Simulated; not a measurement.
## SiO2: the effect of functional

The system is SiO2.

```
CELL_PARAMETERS angstrom
3.97557 2.29530 2.61654
-3.97557 2.29530 2.61654
0.00000 -4.59060 2.61654
ATOMIC_POSITIONS crystal
Si 0.28433 0.50000 0.71567
Si 0.50000 0.71567 0.28433
Si 0.71567 0.28433 0.50000
O 0.33352 0.66648 0.00000
O 0.66648 0.00000 0.33352
O 0.00000 0.33352 0.66648
O 0.69051 0.50000 0.30949
O 0.50000 0.30949 0.69051
O 0.30949 0.69051 0.50000
```

The cell comes from a database or a generator and needn't be the stable form of this composition.

Alike in all runs:

| Property | Result |
| --- | --- |
| Program | unnamed code |
| Task | band structure |
| Potentials or basis | built-in PAW |
| k mesh | 5 × 5 × 5 |
| Occupations | fermi-dirac, width 0.05 eV |
| Spin | no spin polarisation |

```csv
functional,cutoff,gap on the mesh (eV),pressure (GPa),largest force (eV/Å)
LDA,420 eV (not typed: the program's choice for these potentials),?,?,?
PBEsol,420 eV (not typed: the program's choice for these potentials),5.72,2.0,0.26
r2SCAN,500 eV (not typed: the program's choice for these potentials),6.36,0.0,0.10
```

Problem. What does the run with functional LDA give?

Solution. gap on the mesh 5.54 eV; pressure -1.5 GPa; largest force 0.14 eV/Å.

Caveats: the PAW data sets come from PBE, with cores solved anew for the run's functional, which leaves a small shift of forces and pressure.

Wall-clock times with 9 atoms in the input: PBEsol band structure, 23 s; LDA band structure, 34 s; r2SCAN band structure, 42 s. They ran on 4 threads of Arm Neoverse N1. Launch command: `dft run input.yaml --threads 4 --pin off --max-ram 11264MiB --backend cpu --events-out ev --progress --plain --runs-dir out`. This isn't a like-for-like benchmark. The hosts were shared, so the times are rough. The program was a development build.
